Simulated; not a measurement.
Fe2O3: checking an input

Fe2O3 is taken as a measured crystal structure (space group C2/c), 10 atoms in the cell. Sizeable forces remain on the atoms, so the positions aren't those of the computed minimum. The computed pressure is over 10 GPa in size, so the cell is far from the computed equilibrium volume. Source: COD entry 2108027; it may be a high-temperature, high-pressure or metastable form.

Method: DFT, PBE+U, PAW, plane waves, scalar-relativistic.

```yaml
crystal:
  lattice:
    - [4.36155777, -2.51777, 0.0]
    - [4.36155777, 2.51777, 0.0]
    - [-2.90626265, 0.0, 4.58385985]
  atoms:
    - { symbol: Fe, position: [0.35527, 0.85527, 0.56581], spin: 4.0 }
    - { symbol: Fe, position: [0.14473, 0.64473, 0.93419], spin: 4.0 }
    - { symbol: Fe, position: [0.64473, 0.14473, 0.43419], spin: 4.0 }
    - { symbol: Fe, position: [0.85527, 0.35527, 0.06581], spin: 4.0 }
    - { symbol: O, position: [0.559, 0.441, 0.25] }
    - { symbol: O, position: [0.441, 0.559, 0.75] }
    - { symbol: O, position: [0.945, 0.757, 0.252] }
    - { symbol: O, position: [0.243, 0.055, 0.248] }
    - { symbol: O, position: [0.055, 0.243, 0.748] }
    - { symbol: O, position: [0.757, 0.945, 0.752] }
magnetization:
  spin_polarized: true
hamiltonian:
  xc: pbe
  pseudopotentials: { kind: paw }
  hubbard: { sites: [{ species: Fe, l: d, u_eff: 7.0 }] }
basis:
  ecutwfc: 420
kpoints:
  mp_grid: { grid: [5, 5, 4] }
scf:
  occupations: { method: fermi_dirac, width: 0.03 }
  lower_state_search: "off"
  n_extra_bands: 0
  max_iter: 100
output:
  forces: true
  stress: true
```

A semilocal functional without U tends to delocalise d and f electrons, and can give a metal where the real compound is an insulator. Gaps of semilocal functionals run low against measured ones. Only one magnetic start was run, with no search, so the state need not be the lowest.

Command:
```sh
dft run input.yaml --threads 2 --pin off --max-ram 5120MiB --backend cpu --events-out ev --progress --plain --runs-dir out
```

Machine: 2 threads of Intel(R) Xeon(R) Platinum 8488C (Sapphire Rapids), on a shared host.

**Question.** Does the program run this input?

**Answer.** No, it refuses it: inconsistent input (scf.n_extra_bands): n_bands = 50 cannot host the net starting moment |Σ_I m_I| = 16.0000 μB: with N_el = 100 the majority spin channel must hold (N_el + |M|)/2 = 58.0000 electrons at no more than one per band — at least 58 bands (50 bands cap the reachable moment at 2·n_bands − N_el = 0.0000 μB) [...]

**Question.** What has to change?

**Answer.** The setting at fault is “0 bands beyond the filled ones”: with Fermi–Dirac smearing of 0.03 eV and the automatic number of bands the same cell converges in 11 iterations, ferromagnetic, site moments Fe1 3.98, Fe2 3.98, Fe3 3.98, Fe4 3.98, O5 0.33, O6 0.33, O7 0.34, O8 0.34, O9 0.34, O10 0.34 μB, total 20.00 μB per cell, a gap of 1.89 eV on the k-mesh. Changes that cure it: 12 bands beyond the filled ones (11 iterations).
